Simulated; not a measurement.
# CdTe: the cost of one run

Program: an electronic-structure code. Level of theory: DFT PBE, scalar-relativistic, plane waves, PAW. These are calculated values, not measurements.

### 1 The system as given

It takes space group Cm (No. 8, monoclinic). The conventional cell has a = 17.193 Å, b = 4.633 Å, c = 30.603 Å, α = 90.00°, β = 90.00°, γ = 90.00°. Around Te (site symmetry m) lie 2 Cd at 2.84 Å. Cd (site symmetry m) is surrounded by 4 Te at 2.84 to 2.85 Å. Cd (site symmetry m) has 3 Te at 2.84 to 2.85 Å as nearest neighbours. Te (site symmetry m) has 4 Cd at 2.84 to 2.85 Å as nearest neighbours. Only part of the 16 independent sites is listed.

Structure file:

```xyz
16
Lattice="4.6333 0.0000 0.0000 -2.3166 8.5964 0.0000 0.0000 0.0000 30.6029" Properties=species:S:1:pos:R:3 pbc="T T T"
Te    0.0000    6.7018    8.5000
Cd    2.3166    6.4808   10.1290
Cd    0.0000    2.4948   10.7205
Te    2.3166    3.9644   11.4572
Te    2.3166    8.5748   12.0486
Cd    0.0000    8.3537   13.6776
Cd    2.3166    4.3677   14.2690
Te    0.0000    5.8374   15.0058
Te    2.3166    1.8513   15.5972
Cd    0.0000    1.6303   17.2262
Cd    0.0000    6.2406   17.8176
Te    2.3166    7.7103   18.5543
Te    0.0000    3.7243   19.1458
Cd    2.3166    3.5032   20.7748
Cd    2.3166    8.1136   21.3662
Te    2.3166    0.9869   22.1029
```

Slab cut from the bulk at the bulk's listed lattice constants, lower half held.

### 2 Relaxing the atoms

Contents of input.yaml:

```yaml
crystal:
  lattice:
    - [4.63326715, 0.0, 0.0]
    - [-2.31663358, 8.5963567, 0.0]
    - [0.0, 0.0, 30.6029368774]
  atoms:
    - { symbol: Te, position: [0.38980657, 0.77961315, 0.2777511202] }
    - { symbol: Cd, position: [0.8769511, 0.75390219, 0.3309821399] }
    - { symbol: Cd, position: [0.14510733, 0.29021466, 0.3503081249] }
    - { symbol: Te, position: [0.73058776, 0.46117552, 0.3743810662] }
    - { symbol: Te, position: [0.99874399, 0.99748799, 0.3937070512] }
    - { symbol: Cd, position: [0.48588852, 0.97177703, 0.4469380708] }
    - { symbol: Cd, position: [0.75404475, 0.50808951, 0.4662640662] }
    - { symbol: Te, position: [0.33952519, 0.67905037, 0.4903370075] }
    - { symbol: Te, position: [0.60768141, 0.21536284, 0.5096629925] }
    - { symbol: Cd, position: [0.09482595, 0.18965188, 0.5628940122] }
    - { symbol: Cd, position: [0.36298217, 0.72596435, 0.5822199972] }
    - { symbol: Te, position: [0.94846261, 0.89692521, 0.6062929488] }
    - { symbol: Te, position: [0.21661884, 0.43323768, 0.6256189338] }
    - { symbol: Cd, position: [0.70376337, 0.40752673, 0.6788499535] }
    - { symbol: Cd, position: [0.97191959, 0.9438392, 0.6981759385] }
    - { symbol: Te, position: [0.55740003, 0.11480006, 0.7222488798] }
basis:
  ecutwfc: 420.0
  fft_grid_basis: typed
kpoints:
  mp_grid: { grid: [6, 3, 1] }
hamiltonian:
  xc: pbe
  pseudopotentials: { kind: paw }
scf:
  occupations: { method: gaussian, width: 0.05 }
output:
  forces: true
  eigenvalues: true
efield:
  axis: 3
  dipole_correction: true
  ramp_width: 0.04
relax:
  adjacent_minimum: "off"
  f_tol: 0.04
  max_steps: 40
  constraints: [{ sites: [0, 1, 2, 3, 4, 5, 6] }]
```

On the command line:

```bash
$ dft run input.yaml --threads 4 --pin off --max-ram 8847MiB --backend cpu --events-out ev --progress --plain --runs-dir out
```

What time and memory should one allow on 4 threads of Arm Neoverse V2, shared host?

About 7.1 min, with a peak of 4.4 GiB.
